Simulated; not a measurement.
**TlI: the effect of functional**

The system is TlI.

```
Tl I
1.0
     4.28033    0.00000    0.00000
     0.00000    4.28033    0.00000
     0.00000    0.00000    4.28033
Tl I
1 1
Cartesian
  0.0000 0.0000 0.0000
  2.1402 2.1402 2.1402
```

The cell isn't the ideal one: volume scaled by 1.06.

Alike in all runs:

```yaml
Program: an electronic-structure code
Task: single point
Potentials_or_basis: built-in PAW
k_mesh: 6 × 6 × 6
Occupations: fermi-dirac, width 0.05 eV
Spin: no spin polarisation
```

**Question.** One run gave: gap on the mesh 1.71 eV; pressure -1.8 GPa. Which functional did it use?
A. PBE
B. r2SCAN
C. PBEsol

**Answer.** C.

```tsv
functional	cutoff	gap on the mesh (eV)	pressure (GPa)
PBE	420 eV (not typed: the program's choice for these potentials)	1.81	0.1
PBEsol	420 eV (not typed: the program's choice for these potentials)	1.71	-1.8
r2SCAN	500 eV (not typed: the program's choice for these potentials)	2.15	-0.5
```

Caveats: spin-orbit coupling is left out, which as a rule narrows the gap of such compounds by several tenths of an eV; the PAW data sets come from PBE, with cores solved anew for the run's functional, which leaves a small shift of forces and pressure (some runs).

A k mesh can miss the band edges.

Wall-clock times with 2 atoms in the input: PBE single point, 1.7 s; PBEsol single point, 1.8 s; r2SCAN single point, 5.4 s. They ran on 2 threads of Arm Neoverse N1. Launch command: `dft run input.yaml --threads 2 --pin off --max-ram 5632MiB --backend cpu --events-out ev --progress --plain --runs-dir out`. This isn't a like-for-like benchmark. The hosts were shared, and the program was a development build.
